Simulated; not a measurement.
**Zn2SeS: the effect of target pressure**

Zn2SeS:

```xyz
4
Lattice="3.9093 0.0000 0.0000 0.0000 3.9093 0.0000 0.0000 0.0000 5.5221" Properties=species:S:1:pos:R:3 pbc="T T T"
Se    0.0000    0.0000    2.7611
Zn    0.0000    1.9546    1.3084
Zn    1.9546    0.0000    4.2137
S     1.9546    1.9546    0.0000
```

The cell comes from a database or a generator and needn't be the stable form of this composition.

Alike in all runs:

* Program: an electronic-structure code
* Task: relaxation of cell and atoms
* Functional: PBEsol
* Potentials or basis: built-in PAW
* Cutoff: 420 eV (not typed: the program's choice for these potentials)
* k mesh: 7 × 7 × 5
* Occupations: fermi-dirac, width 0.05 eV
* Spin: no spin polarisation

Each run relaxes the cell or the atoms first.

Question: One run gave: relaxed volume 16.26 Å³/atom; gap on the mesh 2.09 eV. Which target pressure did it use?
A. 0 GPa
B. 20 GPa
C. 10 GPa
D. 30 GPa
E. 5 GPa

Answer: D.

```tsv
target pressure	relaxed volume (Å³/atom)	gap on the mesh (eV)
0 GPa	20.73	1.55
2 GPa	20.19	1.65
5 GPa	19.51	1.79
10 GPa	18.59	1.96
20 GPa	17.24	2.13
30 GPa	16.26	2.09
```

Caveats: odd divisions of the mesh miss points on the zone boundary, where band edges often lie, so the gap on the mesh can be too wide; the plane-wave basis is chosen anew once the cell has moved, so the energies of steps on either side of that aren't comparable; the PAW data sets come from PBE, with cores solved anew for the run's functional, which leaves a small shift of forces and pressure; the volume moved by over 15 % (some runs).

A k mesh can miss the band edges.

Timing: 6 timed runs behind this (PBEsol cell relaxation; inputs of 4 atoms) took 20 to 37 s of wall time each (median 22 s), on 2 threads of Arm Neoverse V1. Launch command: `dft run input.yaml --threads 2 --pin off --max-ram 5632MiB --backend cpu --events-out ev --progress --plain --runs-dir out`. The hosts were shared, and the program was a development build.
